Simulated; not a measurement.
Input for the program (plane-wave DFT, PAW):

```yaml
crystal:
  lattice:
    - [-2.2126225136, 3.0353927707, 2.1105212417]
    - [2.2126225136, -3.0353927707, 2.1105212417]
    - [2.2126225136, 3.0353927707, -2.1105212417]
  atoms:
    - { symbol: H, position: [0.87026839, 0.02900137, 0.15873298] }
    - { symbol: H, position: [0.87026839, 0.71153541, 0.84126702] }
    - { symbol: H, position: [0.22176924, 0.10487413, 0.11689511] }
    - { symbol: H, position: [0.98797902, 0.10487413, 0.88310489] }
    - { symbol: F, position: [0.51004024, 0.01004024, 0.5] }
    - { symbol: "N", position: [0.99067574, 0.99067574, 0.0] }
basis:
  ecutwfc: 420
kpoints:
  mp_grid: { grid: [8, 8, 8] }
hamiltonian:
  xc: pbe
scf:
  occupations: { method: gaussian, width: 0.02 }
output:
  forces: true
  stress: true
  eigenvalues: true
```

It can be run as
```bash
dft run input.yaml --threads 1 --pin off --backend cpu --events-out ev --progress --plain --runs-dir out  # memory cap (--max-ram) not shown
```

All numbers below come from an electronic-structure code, DFT PBE, scalar-relativistic, plane waves, PAW.

Abridged output (iterations and final results):

```
SCF iter   1: F=—  HF=-1254.582201 eV  |F-HF|=—  |Δ(HF+E_count)|=         —  Δρ=7.59e-3  dr2=3.14e-2  ethr=1.77e-3  ⟨swp⟩=6.1  Hψ=8557  notcnv=0
SCF iter   2: F=—  HF=-1254.565804 eV  |F-HF|=—  |Δ(HF+E_count)|=   1.64e-2  Δρ=2.97e-3  dr2=2.75e-3  ethr=1.96e-4  ⟨swp⟩=3.0  Hψ=3581  notcnv=0  defer=139
SCF iter   3: F=—  HF=-1254.564194 eV  |F-HF|=—  |Δ(HF+E_count)|=   1.61e-3  Δρ=1.38e-3  dr2=6.48e-4  ethr=1.72e-5  ⟨swp⟩=2.8  Hψ=2337  notcnv=0  defer=44
automatic band count: iteration 3 solves 13 bands in place of 14: the levels show a gap, and the empty bands left out lie too high to hold charge; the band table lists the bands solved (type scf.n_extra_bands for more)
SCF iter   4: F=—  HF=-1254.563613 eV  |F-HF|=—  |Δ(HF+E_count)|=   5.81e-4  Δρ=6.83e-4  dr2=1.67e-4  ethr=4.05e-6  ⟨swp⟩=2.0  Hψ=2031  notcnv=0  defer=44
SCF iter   5: F=—  HF=-1254.563521 eV  |F-HF|=—  |Δ(HF+E_count)|=   9.20e-5  Δρ=2.19e-4  dr2=1.79e-5  ethr=1.04e-6  ⟨swp⟩=2.0  Hψ=1896  notcnv=0  defer=44
SCF iter   6: F=—  HF=-1254.563504 eV  |F-HF|=—  |Δ(HF+E_count)|=   1.68e-5  Δρ=3.24e-5  dr2=3.89e-7  ethr=1.12e-7  ⟨swp⟩=2.2  Hψ=2022  notcnv=0  defer=44
SCF iter   7: F=-1254.563504 eV  HF=-1254.563504 eV  |F-HF|=3.24e-9  |Δ(HF+E_count)|=   3.50e-7  Δρ=2.26e-6  dr2=1.82e-9  ethr=6.25e-10  ⟨swp⟩=8.4  Hψ=6492  notcnv=0
SCF 1 converged in 7 iterations: F = -1254.563504 eV  dr2 = 1.82e-9
SCF converged after 7 iterations
Free energy (F): -1254.563504 eV
Harris-Foulkes:  -1254.563504 eV  (|F-HF|=3.24e-9)
Internal energy: -1254.563504 eV  (E = F + TS)
E sigma→0 (E₀):  -1254.563504 eV
Fermi energy:    0.476611 eV
--- Per-component energies (eV) ---
  E_band       = -163.996018
  E_kinetic    = 412.047733
  E_local      = -1299.406606  (includes V_loc(G=0)·N_el)
  E_nonlocal   = 133.185310
  E_hartree    = 455.543162
  E_xc         = -178.338715
  E_vxc        = -227.994061  (∫ρ·V_xc dr)
  E_paw        = -334.265104  (= ΣΔE_a)
  E_vpaw       = -92.910760  (= ΣTr[D̂ρ^β])
  E_aug_tail   = -0.004790  (compensation charges beyond the density's cutoff)
  E_ewald      = -443.324495
  E_smearing   =  0.000000  (= −TS)
--- Forces (eV/Å), atoms counted from 1 ---
  atom   1  H      9.34143933     0.00000000    -6.73249859
  atom   2  H     -9.34143933     0.00000000    -6.73249859
  atom   3  H      0.00000000     9.99571690     6.79000211
  atom   4  H      0.00000000    -9.99571690     6.79000211
  atom   5  F      0.00000000     0.00000000     0.39303906
  atom   6  N      0.00000000     0.00000000    -0.50804202
--- Stress (GPa, compression-positive) ---
       32.536070       0.000000       0.000000
        0.000000      36.002940       0.000000
        0.000000       0.000000      33.959916
  P = ⅓ Tr σ = 34.1663 GPa (341.663 kbar)
--- Band table (eV; the first three rows and the last of 95) ---
  k-point 0: bands = ["-22.4871", "-20.3419", "-11.0891", "-10.8550", "-10.8001", "-1.9246", "-1.9197", "-1.9101", "2.8633", "8.5746", "9.4211", "9.6322", "10.1870"]
  k-point 1: bands = ["-22.4760", "-20.3510", "-11.0983", "-10.8591", "-10.8116", "-1.9921", "-1.9370", "-1.9314", "3.1406", "8.5968", "9.1386", "9.6944", "10.2423"]
  k-point 2: bands = ["-22.4484", "-20.3732", "-11.1222", "-10.8692", "-10.8359", "-2.1438", "-1.9805", "-1.9735", "3.8845", "7.9435", "9.2396", "10.2622", "10.4628"]
  k-point 94: bands = ["-22.3970", "-20.3852", "-11.2910", "-10.9475", "-10.8841", "-2.1244", "-1.9914", "-1.9672", "6.6301", "7.0709", "7.0842", "10.7380", "10.7753"]
```

Self-consistency was reached.

The PBE single point behind this (6 atoms in its input) took 12 s of wall time on one thread (processor not recorded). The program was a development build.
